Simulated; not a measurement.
Space group Fm-3m (No. 225). a = 5.919 Å, b = 5.919 Å, c = 5.919 Å, α = 90.00°, β = 90.00°, γ = 90.00°
```tsv
atom	site	symmetry	x	y	z
Ga	8c	-43m	0.2500	0.7500	0.7500
Pt	4a	m-3m	0.0000	0.0000	0.0000
```

Equation of state of this Ga$_{2}$Pt structure (not necessarily the ground state), with shape and atoms relaxed at each volume where symmetry leaves them free. It has no gap at any of these volumes. Method: DFT PBEsol, scalar-relativistic, plane waves, PAW.

Cutoff 420 eV; k points 12×12×12 on the computed 3-atom cell (Γ-centred); Gaussian smearing, width 0.10 eV; no spin polarisation.

```tsv
V (Å³/atom)	E − E(largest V) (meV/atom)	P (GPa)
15.210	75.79	23.54
15.729	12.33	15.94
16.248	-28.62	9.62
16.766	-50.95	4.37
17.285	-57.79	0.00
17.803	-51.74	-3.61
18.322	-35.08	-6.50
19.013	0.00	-9.43
```

Task: Fit a third-order Birch–Murnaghan equation to E(V).

Result: V0 = 17.29 Å³/atom, B0 = 131 GPa, B0' = 5.4.

Spin-orbit coupling is left out, which matters for the bands of heavy elements.

Wall time of the runs with 3 atoms in the input, where recorded: PBEsol single point (7 runs), 4.8 to 6.6 s each; PBEsol cell relaxation, 21 s. They ran on one thread of Arm Neoverse V1. Each time covers all that its run computed. The hosts were shared, and the program was a development build.
